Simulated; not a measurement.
# AlH3O3: O-17 NMR of the central transition

Cell: a COD entry (perhaps calculated rather than measured), ions relaxed with PBE at fixed cell.

```cif
data_AlH3O3
_symmetry_space_group_name_H-M 'P2_12_12_1'
_symmetry_Int_Tables_number 19
_cell_length_a 5.0635
_cell_length_b 5.1397
_cell_length_c 7.2556
_cell_angle_alpha 90.000
_cell_angle_beta 90.000
_cell_angle_gamma 90.000
loop_
_atom_site_label
_atom_site_type_symbol
_atom_site_symmetry_multiplicity
_atom_site_Wyckoff_symbol
_atom_site_fract_x
_atom_site_fract_y
_atom_site_fract_z
Al Al 4 a 0.7518 0.4997 0.0004
H5 H 4 a 0.4649 0.7975 0.2533
H9 H 4 a 0.2860 0.5417 0.5203
H13 H 4 a 0.9196 0.8310 0.2014
O17 O 4 a 0.3674 0.9631 0.2501
O21 O 4 a 0.9154 0.8217 0.4409
O25 O 4 a 0.9264 0.8193 0.0641
```

One atom of each set is listed.

Computed with an electronic-structure code: DFT, PBE, plane waves and PAW, scalar-relativistic, 420 eV cutoff, Γ-centred 4×4×3 k-points, Fermi–Dirac smearing 0.02 eV.

O-17 has I = 5/2 and Q = -25.58 mb (Pyykkö 2018); at 28.2 T its Larmor frequency is ν₀ = 162.8 MHz. Only the quadrupole interaction is simulated: positions count from each site's isotropic chemical shift, and J coupling is left out, as are shift anisotropy and dipolar coupling, which fast spinning averages.

Simulated pattern of one O site (fast magic-angle spinning, Gaussian broadening 0.2 kHz):

(offset (kHz), height): (-3.218, 0), (-3.131, 1), (-3.043, 4), (-2.956, 8), (-2.869, 13), (-2.781, 17), (-2.694, 20), (-2.607, 21), (-2.519, 22), (-2.432, 22), (-2.344, 23), (-2.257, 25), (-2.170, 26), (-2.082, 27), (-1.995, 29), (-1.908, 31), (-1.820, 37), (-1.733, 53), (-1.646, 79), (-1.558, 97), (-1.471, 100), (-1.384, 97), (-1.296, 89), (-1.209, 76), (-1.122, 64), (-1.034, 56), (-0.947, 51), (-0.859, 47), (-0.772, 44), (-0.685, 41), (-0.597, 39), (-0.510, 37), (-0.423, 35), (-0.335, 33), (-0.248, 32), (-0.161, 30), (-0.073, 23), (0.014, 12), (0.101, 3), (0.189, 0)

**Question.** Which |C_Q| and η does the pattern imply?

**Answer.** The pattern spans 3.03 kHz before broadening and its centre of gravity is at -1.35 kHz, which fixes P_Q; the places of the horns and steps fix η. That gives P_Q = 6.05 MHz, |C_Q| = 5.43 MHz and η = 0.85, the values that the calculation gives site O25 (1 H at 1.00 Å, 2 Al at 1.92–1.95 Å; also 1 H at 1.68 Å). The other sites have |C_Q| = 6.36, 4.98 MHz. The sign of C_Q can't be read from the pattern.

The run behind this (28 atoms in its input) took 94 s of wall time on one thread of Arm Neoverse V2, with a peak memory of 0.53 GiB. Command: `dft run input.yaml --threads 1 --pin off --max-ram 3072MiB --backend cpu --events-out ev --progress --plain --runs-dir out`. The host was shared, and the program was a development build.
